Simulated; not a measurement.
Runs of the program on WO3. It takes space group P6/mmm (No. 191, hexagonal). Conventional cell: a = 7.298 Å, b = 7.298 Å, c = 3.899 Å, α = 90.00°, β = 90.00°, γ = 120.00°. Around W (site symmetry mmm) lie 6 O at 1.89 to 1.95 Å. O (site symmetry mm2) is surrounded by 2 W at 1.89 Å. Around O (site symmetry mmm) lie 2 W at 1.95 Å.

| task | level | U | cell | k mesh | smearing | hubbard projectors | double counting | gap on the mesh (eV) | pressure (GPa) | relaxed volume (Å³/atom) | largest force (eV/Å) |
| --- | --- | --- | --- | --- | --- | --- | --- | --- | --- | --- | --- |
| single point | PBE | - | strained by +4 % | 3 × 3 × 5 | fermi-dirac 0.05 eV | - | - | (a) | (d) | - | 0.97 |
| relaxation of cell and atoms | PBEsol+U | W d U = 6 eV | relaxed | 3 × 3 × 5 | fermi-dirac 0.05 eV | ortho-atomic (the default) | fll (the default) | 1.13 | 0.0 | 14.99 | - |
| relaxation of cell and atoms | PBEsol+U | W d U = 3 eV | relaxed | 3 × 3 × 5 | fermi-dirac 0.05 eV | ortho-atomic (the default) | fll (the default) | 0.89 | 0.0 | 14.98 | - |
| relaxation of cell and atoms | BLYP | - | relaxed | 4 × 4 × 7 | fermi-dirac 0.05 eV | - | - | 0.70 | 0.0 | 15.62 | - |
| single point | PBE | - | as given | 4 × 4 × 7 | gaussian 0.012 eV | - | - | (c) | (b) | - | 0.08 |
| relaxation of cell and atoms | PBE | - | relaxed | 3 × 3 × 5 | fermi-dirac 0.05 eV | - | - | 0.73 | 0.0 | 15.29 | - |

Alike in all rows: potentials or basis built-in PAW; no spin polarisation; cutoff (eV) 420.

Q: Estimate the missing entries.

A: (a) 0.59; (b) 3.3; (c) 0.68; (d) 3.6.

Caveats: odd divisions of the mesh miss points on the zone boundary, where band edges often lie, so the gap on the mesh can be too wide; spin-orbit coupling is left out, which moves the levels of the heavy elements; the plane-wave basis is chosen anew once the cell has moved, so the energies of steps on either side of that aren't comparable (some runs); the PAW data sets come from PBE, with cores solved anew for the run's functional, which leaves a small shift of forces and pressure (some runs).

A k mesh can miss the band edges, and the runs leave out spin-orbit coupling on W.

Wall time of the runs with 12 atoms in the input: PBE single point (2 runs), 4.6 to 5.8 s each; PBE cell relaxation, 16 s; PBEsol+U cell relaxation (2 runs), 18 to 27 s each; BLYP cell relaxation, 34 s. They ran on 4 threads of AMD EPYC 7R43 (Zen 3) or Arm Neoverse V1. Launch command: `dft run input.yaml --threads 4 --pin off --max-ram 11264MiB --backend cpu --events-out ev --progress --plain --runs-dir out`. This isn't a like-for-like benchmark. The hosts were shared, and the program was a development build.
